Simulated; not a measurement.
**ScPt: dependence on the spin–orbit coupling**

Method: DFT PBE, plane waves, PAW. The atoms stay where they are, in a cell that isn't relaxed at these levels; pressure is positive in compression. “Off” is scalar-relativistic.

```
CELL_PARAMETERS angstrom
3.27000 0.00000 0.00000
0.00000 3.27000 0.00000
0.00000 0.00000 3.27000
ATOMIC_POSITIONS crystal
Sc 0.50000 0.50000 0.50000
Pt 0.00000 0.00000 0.00000
```

- plane-wave cutoff: 420 eV
- Γ-centred k-mesh: 14×14×14
- occupation rule: Gaussian smearing, 0.1 eV

```tsv
spin–orbit coupling	gap on mesh (eV)	P (GPa)
off	metal	4.5
```

Question: What do the runs give for on?

Answer: They give:

```tsv
spin–orbit coupling	gap on mesh (eV)	P (GPa)
on	metal	4.2
```

Wall times with 2 atoms in the input: PBE single point, 4.2 s; PBE single point with spin-orbit coupling, 30 s. They ran on 2 threads (processor not recorded). Each time covers all that its run computed. The program was a development build.
